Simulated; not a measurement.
Crystal: Co.

```xyz
4
Lattice="2.4706 0.0000 0.0000 -1.2353 2.1396 0.0000 0.0000 0.0000 8.0882" Properties=species:S:1:pos:R:3 pbc="T T T"
Co    1.2353    0.7132    6.0662
Co    0.0000    0.0000    4.0441
Co    0.0000    1.4264    2.0221
Co    0.0000    0.0000    0.0000
```

Base run:

* Program: an electronic-structure code
* Functional: r2SCAN
* Potentials or basis: all-electron LAPW, scalar-relativistic
* Cutoff: 290 eV (chosen from the basis error)
* Basis error allowed: 0.002 eV/atom
* k mesh: 12 × 12 × 4
* Occupations: fermi-dirac, width 0.05 eV
* Spin: collinear spin, ferromagnetic start
* Starting moments: [2.0, 2.0, 2.0, 2.0] μB

Its results: pressure -0.1 GPa; net moment 7.08 μB per cell; site moments Co +1.87, +1.84 μB.

After a change of settings the same cell gave: pressure -14.7 GPa; net moment 6.36 μB per cell; site moments Co +1.63, +1.62 μB. Which change was it?
A. functional from r2SCAN to LDA
B. functional from r2SCAN to PBE
C. functional from r2SCAN to PBEsol

A.

Wall time of the runs with 4 atoms in the input: PBEsol band structure, 29 s; LDA band structure, 30 s; PBE band structure, 31 s; r2SCAN band structure, 50 s. They ran on 4 threads of Arm Neoverse V2. This isn't a like-for-like benchmark. The hosts were shared with other jobs. The program was a development build.
